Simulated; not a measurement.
Method: DFT PBE, scalar-relativistic, plane waves, PAW. All cells share a 420 eV cutoff and Γ-centred k meshes spaced at most about 0.3 Å⁻¹ (about 0.25 or finer for metals, 2π included). No spin polarisation.

Temperature and zero-point effects are left out.

Question: Order these relaxed structures of NbW by energy, lowest first, with the energy over the lowest of them.
A.

Space group Cmcm (No. 63). a = 3.086 Å, b = 10.238 Å, c = 4.501 Å, α = 90.00°, β = 90.00°, γ = 90.00°
```tsv
atom	site	symmetry	x	y	z
Nb	4c	m2m	0.5000	0.6498	0.7500
W	4c	m2m	0.5000	0.9153	0.7500
```

B.

Space group Cmmm (No. 65). a = 3.228 Å, b = 4.561 Å, c = 4.601 Å, α = 90.00°, β = 90.00°, γ = 90.00°
```json
{"atom": "Nb", "site": "2a", "symmetry": "mmm", "x": "0.0000", "y": "0.0000", "z": "0.0000"}
{"atom": "W", "site": "2c", "symmetry": "mmm", "x": "0.5000", "y": "0.0000", "z": "0.5000"}
```

Answer: B (0 meV/atom), A (544 meV/atom). Counting all near atoms (those within 1.25 times the shortest distance at each site; a plus sign parts nearer from farther groups): B has Nb 8+6, W 8+6; A has Nb 9, W 11. Origin: A, invented; B, reached from a Materials Project cell.

These runs have no spin–orbit coupling, which can matter for W. Cells relaxed within their symmetry can be saddle points. Some structure types and database cells were kept out of the candidates from the start, so a known form may be missing.
